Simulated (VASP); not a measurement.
Wanted: the native input for a VASP 6.6.1 run.

```yaml
Task: single point
Functional: LDA
Potentials_or_basis: VASP PAW LDA potentials, release 64 (Fe, Ag, O)
Cutoff: 520 eV
k_mesh: 7 × 7 × 7
Occupations: gaussian, width 0.05 eV
Spin: collinear spin, typed start
Starting_moments: "[2.5, 0.0, 0.0, 0.0] μB"
Fixed_moment: 2.5 μB
Hubbard_terms: Fe d U = 2.0 eV, J = 0.7 eV
Dipole_correction: no
LDAUTYPE: 1
Hund's_J: 0.7
Further_INCAR_settings: ALGO = Normal; EDIFF = 1e-06; NBANDS = 28
```

The structure of FeAgO2 lies in POSCAR:

```
FeAgO2
1.0
    1.5195507500      0.8773130400      6.1966711300
   -1.5195507500      0.8773130400      6.1966711300
    0.0000000000     -1.7546260700      6.1966711300
Fe Ag O
1 1 2
Direct
    0.5000000000      0.5000000000      0.5000000000
    0.0000000000      0.0000000000      0.0000000000
    0.1112000000      0.1112000000      0.1112000000
    0.8888000000      0.8888000000      0.8888000000
```

The input as run:

INCAR

```
PREC = Accurate
ENCUT = 520
EDIFF = 1E-6
ISMEAR = 0
SIGMA = 0.05
LREAL = False
LASPH = True
NELM = 150
ALGO = Normal
ISIF = 2
LWAVE = False
LCHARG = False
ISPIN = 2
MAGMOM = 2.5 0 0 0
LORBIT = 11
NUPDOWN = 2.5
LMAXMIX = 4
LDAU = True
LDAUTYPE = 1
LDAUL = 2 -1 -1
LDAUU = 2 0 0
LDAUJ = 0.7 0 0
LDAUPRINT = 1
NBANDS = 28
```

KPOINTS

```
Automatic mesh
0
Gamma
  7 7 7
```

Potentials or basis: VASP PAW LDA potentials, release 64 (Fe, Ag, O).

Launch:

```console
$ cat potpaw_LDA.64/Fe/POTCAR potpaw_LDA.64/Ag/POTCAR potpaw_LDA.64/O/POTCAR > POTCAR
$ mpirun -np 1 vasp_std > vasp.out
```

It gave:

```yaml
Pressure: -17.3 GPa
Largest_force: 0.976 eV/Å
Net_moment: 2.50 μB per cell
Site_moments: Fe +2.46; Ag +0.01; O -0.02 μB
Valence_electrons_inside_the_program's_atomic_spheres: Fe 6.92; Ag 9.82; O 4.91
```

Caveat: the total moment is fixed, so each spin has its own Fermi level; a cell with one magnetic atom can't hold antiferromagnetic order, which such compounds often take.

Run time: 14 min on 1 thread of Intel(R) Xeon(R) Platinum 8375C CPU @ 2.90GHz (Ice Lake) (shared host), peak memory 0.32 GiB.
